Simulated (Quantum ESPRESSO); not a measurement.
# MoP (P-6m2) in Quantum ESPRESSO: further runs

The runs below take MoP through band structure, with PBE.

Everything below comes from runs of Quantum ESPRESSO 7.5. Logs are shortened: lines on timing, memory, paths and dates and some standing lists are left out, and cuts for length are marked.

## 1. The structure

It takes space group P-6m2 (No. 187, hexagonal). The conventional cell has a = 3.223 Å, b = 3.223 Å, c = 3.191 Å, α = 90.00°, β = 90.00°, γ = 120.00°. Mo (site symmetry -6m2) is surrounded by 6 P at 2.45 Å. Around P (site symmetry -6m2) lie 6 Mo at 2.45 Å.

## 2. Band structure, PBE

The input, pw.in:

```
&CONTROL
  calculation = 'scf'
  prefix = 'pwscf'
  outdir = './tmp'
  pseudo_dir = './pseudo'
  tprnfor = .true.
  tstress = .true.
  disk_io = 'low'
/
&SYSTEM
  ibrav = 0
  celldm(1) = 8
  nat = 2
  ntyp = 2
  ecutwfc = 80
  nbnd = 16
  occupations = 'smearing'
  smearing = 'fd'
  degauss = 0.00367493
/
&ELECTRONS
  conv_thr = 4d-10
  electron_maxstep = 120
  mixing_beta = 0.5
/
ATOMIC_SPECIES
Mo    95.9500 Mo.upf
P     30.9738 P.upf
CELL_PARAMETERS alat
  0.7613234124586   0.0000000000000   0.0000000000000
 -0.3806617062293   0.6593254156857   0.0000000000000
  0.0000000000000   0.0000000000000   0.7537645079601
ATOMIC_POSITIONS crystal
Mo     0.0000000000    0.0000000000    0.0000000000
P      0.3333333333    0.6666666667    0.5000000000
K_POINTS automatic
10 10 8 0 0 0
```

The input, bands.in:

```
&CONTROL
  calculation = 'bands'
  prefix = 'pwscf'
  outdir = './tmp'
  pseudo_dir = './pseudo'
  disk_io = 'low'
  verbosity = 'high'
/
&SYSTEM
  ibrav = 0
  celldm(1) = 8
  nat = 2
  ntyp = 2
  ecutwfc = 80
  nbnd = 16
  occupations = 'smearing'
  smearing = 'fd'
  degauss = 0.00367493
/
&ELECTRONS
  conv_thr = 1d-08
  electron_maxstep = 120
  mixing_beta = 0.5
  diago_full_acc = .true.
  startingwfc = 'random'
/
ATOMIC_SPECIES
Mo    95.9500 Mo.upf
P     30.9738 P.upf
CELL_PARAMETERS alat
  0.7613234124586   0.0000000000000   0.0000000000000
 -0.3806617062293   0.6593254156857   0.0000000000000
  0.0000000000000   0.0000000000000   0.7537645079601
ATOMIC_POSITIONS crystal
Mo     0.0000000000    0.0000000000    0.0000000000
P      0.3333333333    0.6666666667    0.5000000000
K_POINTS crystal
60
 0.0000000000  0.0000000000  0.0000000000 1
 0.0833333333  0.0000000000  0.0000000000 1
 0.1666666667  0.0000000000  0.0000000000 1
 0.2500000000  0.0000000000  0.0000000000 1
 0.3333333333  0.0000000000  0.0000000000 1
 0.4166666667  0.0000000000  0.0000000000 1
 0.5000000000  0.0000000000  0.0000000000 1
 0.4444444444  0.1111111111  0.0000000000 1
 0.3888888889  0.2222222222  0.0000000000 1
 0.3333333333  0.3333333333  0.0000000000 1
 0.2916666667  0.2916666667  0.0000000000 1
 0.2500000000  0.2500000000  0.0000000000 1
 0.2083333333  0.2083333333  0.0000000000 1
 0.1666666667  0.1666666667  0.0000000000 1
 0.1250000000  0.1250000000  0.0000000000 1
 0.0833333333  0.0833333333  0.0000000000 1
 0.0416666667  0.0416666667  0.0000000000 1
 0.0000000000  0.0000000000  0.0000000000 1
 0.0000000000  0.0000000000  0.0833333333 1
 0.0000000000  0.0000000000  0.1666666667 1
 0.0000000000  0.0000000000  0.2500000000 1
 0.0000000000  0.0000000000  0.3333333333 1
 0.0000000000  0.0000000000  0.4166666667 1
 0.0000000000  0.0000000000  0.5000000000 1
 0.0714285714  0.0000000000  0.5000000000 1
 0.1428571429  0.0000000000  0.5000000000 1
 0.2142857143  0.0000000000  0.5000000000 1
 0.2857142857  0.0000000000  0.5000000000 1
 0.3571428571  0.0000000000  0.5000000000 1
 0.4285714286  0.0000000000  0.5000000000 1
 0.5000000000  0.0000000000  0.5000000000 1
 0.4583333333  0.0833333333  0.5000000000 1
 0.4166666667  0.1666666667  0.5000000000 1
 0.3750000000  0.2500000000  0.5000000000 1
 0.3333333333  0.3333333333  0.5000000000 1
 0.2962962963  0.2962962963  0.5000000000 1
 0.2592592593  0.2592592593  0.5000000000 1
 0.2222222222  0.2222222222  0.5000000000 1
 0.1851851852  0.1851851852  0.5000000000 1
 0.1481481481  0.1481481481  0.5000000000 1
 0.1111111111  0.1111111111  0.5000000000 1
 0.0740740741  0.0740740741  0.5000000000 1
 0.0370370370  0.0370370370  0.5000000000 1
 0.0000000000  0.0000000000  0.5000000000 1
 0.5000000000  0.0000000000  0.5000000000 1
 0.5000000000  0.0000000000  0.4285714286 1
 0.5000000000  0.0000000000  0.3571428571 1
 0.5000000000  0.0000000000  0.2857142857 1
 0.5000000000  0.0000000000  0.2142857143 1
 0.5000000000  0.0000000000  0.1428571429 1
 0.5000000000  0.0000000000  0.0714285714 1
 0.5000000000  0.0000000000  0.0000000000 1
 0.3333333333  0.3333333333  0.0000000000 1
 0.3333333333  0.3333333333  0.0714285714 1
 0.3333333333  0.3333333333  0.1428571429 1
 0.3333333333  0.3333333333  0.2142857143 1
 0.3333333333  0.3333333333  0.2857142857 1
 0.3333333333  0.3333333333  0.3571428571 1
 0.3333333333  0.3333333333  0.4285714286 1
 0.3333333333  0.3333333333  0.5000000000 1
```

Potentials or basis: PseudoDojo 0.5 SR PBE standard.

The run is started by

```
$ OMP_NUM_THREADS=1 pw.x -in pw.in > pw.out
$ OMP_NUM_THREADS=1 pw.x -in bands.in > bands.out
```

pw.out:

```text
This program is part of the open-source Quantum ESPRESSO suite
     for quantum simulation of materials; please cite
[... 9 lines left out ...]
     --------------------
     sticks:   dense  smooth     PW     G-vecs:    dense   smooth      PW
     Sum         823     823    253                18737    18737    3055

     Using Slab Decomposition

     bravais-lattice index     =            0
     lattice parameter (alat)  =       8.0000  a.u.
     unit-cell volume          =     193.7201 (a.u.)^3
     number of atoms/cell      =            2
     number of atomic types    =            2
     number of electrons       =        19.00
     number of Kohn-Sham states=           16
     kinetic-energy cutoff     =      80.0000  Ry
     charge density cutoff     =     320.0000  Ry
     scf convergence threshold =      4.0E-10
     mixing beta               =       0.5000
     number of iterations used =            8  plain     mixing
     Exchange-correlation= PBE
                           (   1   4   3   4   0   0   0)

     celldm(1)=   8.000000  celldm(2)=   0.000000  celldm(3)=   0.000000
     celldm(4)=   0.000000  celldm(5)=   0.000000  celldm(6)=   0.000000

     crystal axes: (cart. coord. in units of alat)
               a(1) = (   0.761323   0.000000   0.000000 )
               a(2) = (  -0.380662   0.659325   0.000000 )
               a(3) = (   0.000000   0.000000   0.753765 )

     reciprocal axes: (cart. coord. in units 2 pi/alat)
               b(1) = (  1.313502  0.758351 -0.000000 )
               b(2) = (  0.000000  1.516702  0.000000 )
               b(3) = (  0.000000 -0.000000  1.326674 )

     PseudoPot. # 1 for Mo read from file:
     Mo.upf
     Pseudo is Norm-conserving + core correction, Zval = 14.0
     Generated using ONCVPSP code by D. R. Hamann
     Using radial grid of 1640 points,  6 beta functions with:
                l(1) =   0
                l(2) =   0
                l(3) =   1
                l(4) =   1
                l(5) =   2
                l(6) =   2

     PseudoPot. # 2 for P  read from file:
     P.upf
     Pseudo is Norm-conserving + core correction, Zval =  5.0
     Generated using ONCVPSP code by D. R. Hamann
     Using radial grid of 1298 points,  6 beta functions with:
                l(1) =   0
                l(2) =   0
                l(3) =   1
                l(4) =   1
                l(5) =   2
                l(6) =   2

     atomic species   valence    mass     pseudopotential
     Mo               14.00    95.95000     Mo( 1.00)
     P                 5.00    30.97380     P ( 1.00)

     12 Sym. Ops. (no inversion) found

   Cartesian axes

     site n.     atom                  positions (alat units)
         1        Mo     tau(   1) = (   0.0000000   0.0000000   0.0000000  )
         2        P      tau(   2) = (  -0.0000000   0.4395503   0.3768823  )

     number of k points=    70  Fermi-Dirac smearing, width (Ry)=  0.0037
                       cart. coord. in units 2pi/alat
        k(    1) = (   0.0000000   0.0000000   0.0000000), wk =   0.0025000
        k(    2) = (   0.0000000   0.0000000   0.1658343), wk =   0.0050000
        k(    3) = (   0.0000000   0.0000000   0.3316686), wk =   0.0050000
        k(    4) = (   0.0000000   0.0000000   0.4975029), wk =   0.0050000
        k(    5) = (   0.0000000   0.0000000  -0.6633371), wk =   0.0025000
        k(    6) = (   0.0000000   0.1516702   0.0000000), wk =   0.0150000
[... 62 lines left out ...]
        k(   69) = (   0.3940507   0.6825158   0.4975029), wk =   0.0300000
        k(   70) = (   0.3940507   0.6825158  -0.6633371), wk =   0.0150000

     Dense  grid:    18737 G-vectors     FFT dimensions: (  36,  36,  36)

     Initial potential from superposition of free atoms

     starting charge      18.9984, renormalised to      19.0000
     Starting wfcs are   14 randomized atomic wfcs +    2 random wfcs

     Self-consistent Calculation

     iteration #  1     ecut=    80.00 Ry     beta= 0.50
     Davidson diagonalization with overlap
     ethr =  1.00E-02,  avg # of iterations =  4.4

     total energy              =    -154.40876189 Ry
     estimated scf accuracy    <       0.26509755 Ry

     iteration #  2     ecut=    80.00 Ry     beta= 0.50
     Davidson diagonalization with overlap
     ethr =  1.40E-03,  avg # of iterations =  2.1

     total energy              =    -154.47865158 Ry
     estimated scf accuracy    <       0.14616389 Ry

     iteration #  3     ecut=    80.00 Ry     beta= 0.50
     Davidson diagonalization with overlap
     ethr =  7.69E-04,  avg # of iterations =  1.5
[... 22 lines left out ...]
     total energy              =    -154.50712327 Ry
     estimated scf accuracy    <       0.00000048 Ry

     iteration #  7     ecut=    80.00 Ry     beta= 0.50
     Davidson diagonalization with overlap
     ethr =  2.55E-09,  avg # of iterations =  2.2

     total energy              =    -154.50712337 Ry
     estimated scf accuracy    <          3.8E-09 Ry

     iteration #  8     ecut=    80.00 Ry     beta= 0.50
     Davidson diagonalization with overlap
     ethr =  2.00E-11,  avg # of iterations =  3.9

     End of self-consistent calculation

          k = 0.0000 0.0000 0.0000 (  2375 PWs)   bands (ev):

   -43.8168 -17.9730 -17.7553 -17.7553   3.4632  13.2168  14.0960  14.0960
    16.6871  17.6699  17.6699  21.5274  21.5274  22.9636  26.3363  26.3748

          k = 0.0000 0.0000 0.1658 (  2333 PWs)   bands (ev):

   -43.8138 -18.0170 -17.7515 -17.7515   3.7145  12.8836  14.2127  14.2127
    16.6250  17.0961  17.0961  21.9060  21.9060  23.1749  26.1939  26.1939

          k = 0.0000 0.0000 0.3317 (  2351 PWs)   bands (ev):

   -43.8066 -18.1218 -17.7424 -17.7424   4.4111  11.7567  14.5018  14.5018
    16.1856  16.1856  17.0845  21.6610  21.6610  23.7212  27.1878  27.1878

          k = 0.0000 0.0000 0.4975 (  2327 PWs)   bands (ev):

   -43.7994 -18.2247 -17.7332 -17.7332   5.3463  10.3188  14.7008  14.7008
    15.7215  15.7215  18.1112  20.7755  20.7755  24.5070  27.5708  29.4355
[... 93 lines left out ...]
   -43.7776 -18.0664 -18.0410 -17.8126   6.0149  10.7643  12.7295  14.0161
    15.2640  18.0504  18.7931  21.0310  21.2041  23.9594  26.2354  29.0116

          k = 0.0000 0.6067 0.4975 (  2341 PWs)   bands (ev):

   -43.7708 -18.1589 -18.0255 -17.8024   6.1842  10.9917  12.5354  13.3243
    15.7465  18.2906  18.7208  21.1527  22.7796  23.0393  25.3090  27.4803

          k = 0.0000 0.6067-0.6633 (  2342 PWs)   bands (ev):

   -43.7679 -18.1970 -18.0188 -17.7982   6.2402  11.1864  12.3599  13.0841
    15.8591  18.3753  19.2557  20.5871  23.3797  23.7415  24.1977  26.4071

          k = 0.0000-0.7584 0.0000 (  2344 PWs)   bands (ev):

   -43.7841 -18.0966 -17.9266 -17.8345   6.0957  10.1446  13.4576  13.6646
    16.1221  16.9708  19.1163  19.7575  22.0448  23.5221  25.7614  29.1198

          k = 0.0000-0.7584 0.1658 (  2344 PWs)   bands (ev):

   -43.7813 -18.0896 -17.9658 -17.8302   6.1544  10.2143  12.9393  14.4654
    15.0484  17.9944  19.4494  19.4862  21.3608  24.1545  25.9361  28.5946

          k = 0.0000-0.7584 0.3317 (  2340 PWs)   bands (ev):

   -43.7745 -18.0729 -18.0593 -17.8200   6.2553  10.4296  12.6901  13.9312
    15.4220  18.5874  18.8096  20.8021  20.9947  23.8630  26.0074  28.6993

          k = 0.0000-0.7584 0.4975 (  2342 PWs)   bands (ev):

   -43.7677 -18.1518 -18.0557 -17.8097   6.2942  10.8600  12.4385  13.2113
    16.1356  18.7571  18.7756  20.9697  22.6435  23.0450  24.4270  27.2578

          k = 0.0000-0.7584-0.6633 (  2332 PWs)   bands (ev):

   -43.7649 -18.1896 -18.0486 -17.8054   6.2921  11.2597  12.1053  12.9641
    16.3541  18.8322  19.2355  20.9462  22.4591  23.5865  24.0611  25.7069

          k = 0.1314 0.2275 0.0000 (  2337 PWs)   bands (ev):

   -43.8080 -17.9606 -17.8464 -17.7791   3.9972  12.6629  13.9961  14.5198
    15.0948  17.4301  19.6949  19.9092  20.5943  24.6133  25.6968  27.8301

          k = 0.1314 0.2275 0.1658 (  2348 PWs)   bands (ev):

   -43.8051 -18.0035 -17.8416 -17.7752   4.2179  12.7307  13.6120  14.4253
    15.1630  16.8724  19.1055  20.5986  21.2454  24.7854  25.7397  27.3095

          k = 0.1314 0.2275 0.3317 (  2349 PWs)   bands (ev):

   -43.7980 -18.1053 -17.8302 -17.7657   4.8159  11.9807  13.4521  14.3978
    15.3888  16.2402  18.4486  20.9640  21.9179  25.4915  25.7674  27.2649
[... 173 lines left out ...]
   -43.7711 -18.0529 -18.0045 -17.9337   6.5027  11.1960  12.2113  12.5703
    15.7412  18.5710  19.2766  19.9172  22.4117  24.6084  26.2469  28.4772

          k = 0.3941 0.6825 0.4975 (  2330 PWs)   bands (ev):

   -43.7643 -18.1440 -17.9889 -17.9210   6.5242  10.7880  11.8658  13.4675
    15.9249  18.9196  20.2633  20.7850  21.9909  22.8004  24.4704  27.7594

          k = 0.3941 0.6825-0.6633 (  2320 PWs)   bands (ev):

   -43.7615 -18.1814 -17.9825 -17.9157   6.5290  10.6218  11.6634  14.1088
    16.0003  19.0020  20.6503  20.9353  21.8934  22.9682  23.0013  27.3803

     the Fermi energy is    17.3846 ev

!    total energy              =    -154.50712338 Ry
     estimated scf accuracy    <          3.0E-10 Ry
     smearing contrib. (-TS)   =      -0.00031109 Ry
     internal energy E=F+TS    =    -154.50681229 Ry

     The total energy is F=E-TS. E is the sum of the following terms:
     one-electron contribution =     -28.01394290 Ry
     hartree contribution      =      24.87339972 Ry
     xc contribution           =     -24.94861753 Ry
     ewald contribution        =    -126.41765158 Ry

     convergence has been achieved in   8 iterations

     Forces acting on atoms (cartesian axes, Ry/au):

     atom    1 type  1   force =     0.00000000    0.00000000    0.00000000
     atom    2 type  2   force =     0.00000000    0.00000000    0.00000000

     Total force =     0.000000     Total SCF correction =     0.000000

     Computing stress (Cartesian axis) and pressure

          total   stress  (Ry/bohr**3)                   (kbar)     P=       27.58
   0.00020123  -0.00000000   0.00000000           29.60       -0.00        0.00
  -0.00000000   0.00020123  -0.00000000           -0.00       29.60       -0.00
   0.00000000   0.00000000   0.00015989            0.00        0.00       23.52

=------------------------------------------------------------------------------=
   JOB DONE.
=------------------------------------------------------------------------------=
```

Wall time 61 s (1 thread of Arm Neoverse V1, shared host); peak memory 0.09 GiB.

What came out:

- Free energy: -2102.1765 eV
- Pressure: 2.8 GPa
- Band gap on the k mesh: none (metal or under the smearing width)

Stress tensor (GPa, compression positive):
```
2.96 0.00 0.00
0.00 2.96 0.00
0.00 0.00 2.35
```

Levels at the corners of the path, in eV from the Fermi level:
```tsv
point	band 6	band 7	band 8	band 9	band 10	band 11	band 12	band 13
Γ	-4.17	-3.29	-3.29	-0.70	0.29	0.29	4.14	4.14
M	-7.24	-3.93	-3.72	-1.26	-0.41	1.73	2.37	4.66
K	-6.55	-5.24	-3.74	-1.51	-0.06	0.69	0.81	6.84
Γ	-4.17	-3.29	-3.29	-0.70	0.29	0.29	4.14	4.14
A	-7.82	-2.71	-2.71	-1.66	-1.66	1.34	2.95	2.95
L	-6.12	-5.28	-4.42	-1.03	1.45	1.85	3.56	5.07
H	-6.87	-5.69	-3.24	-1.30	1.56	3.30	4.23	4.29
A	-7.82	-2.71	-2.71	-1.66	-1.66	1.34	2.95	2.95
L	-6.12	-5.28	-4.42	-1.03	1.45	1.85	3.56	5.07
M	-7.24	-3.93	-3.72	-1.26	-0.41	1.73	2.37	4.66
K	-6.55	-5.24	-3.74	-1.51	-0.06	0.69	0.81	6.84
H	-6.87	-5.69	-3.24	-1.30	1.56	3.30	4.23	4.29
```

## 3. Band structure, PBE

pw.in is that of step 2.

bands.in is that of step 2.

Potentials or basis: PseudoDojo 0.5 SR PBE stringent.

The run is started by

```
$ OMP_NUM_THREADS=1 pw.x -in pw.in > pw.out
$ OMP_NUM_THREADS=1 pw.x -in bands.in > bands.out
```

Wall time 61 s (1 thread of Arm Neoverse V1, shared host); peak memory 0.09 GiB.

It converged, with:

| Item | Value |
| --- | --- |
| Free energy | -2102.1765 eV |
| Pressure | 2.8 GPa |
| Band gap on the k mesh | none (metal or under the smearing width) |

Stress tensor (GPa, compression positive):
```
2.96 0.00 0.00
0.00 2.96 0.00
0.00 0.00 2.35
```

Levels at the corners of the path, in eV from the Fermi level:
| point | band 7 | band 8 | band 9 | band 10 | band 11 | band 12 |
| --- | --- | --- | --- | --- | --- | --- |
| Γ | -3.29 | -3.29 | -0.70 | 0.29 | 0.29 | 4.14 |
| M | -3.93 | -3.72 | -1.26 | -0.41 | 1.73 | 2.37 |
| K | -5.24 | -3.74 | -1.51 | -0.06 | 0.69 | 0.81 |
| Γ | -3.29 | -3.29 | -0.70 | 0.29 | 0.29 | 4.14 |
| A | -2.71 | -2.71 | -1.66 | -1.66 | 1.34 | 2.95 |
| L | -5.28 | -4.42 | -1.03 | 1.45 | 1.85 | 3.56 |
| H | -5.69 | -3.24 | -1.30 | 1.56 | 3.30 | 4.23 |
| A | -2.71 | -2.71 | -1.66 | -1.66 | 1.34 | 2.95 |
| L | -5.28 | -4.42 | -1.03 | 1.45 | 1.85 | 3.56 |
| M | -3.93 | -3.72 | -1.26 | -0.41 | 1.73 | 2.37 |
| K | -5.24 | -3.74 | -1.51 | -0.06 | 0.69 | 0.81 |
| H | -5.69 | -3.24 | -1.30 | 1.56 | 3.30 | 4.23 |

(Part 1 of 4 ends here.)
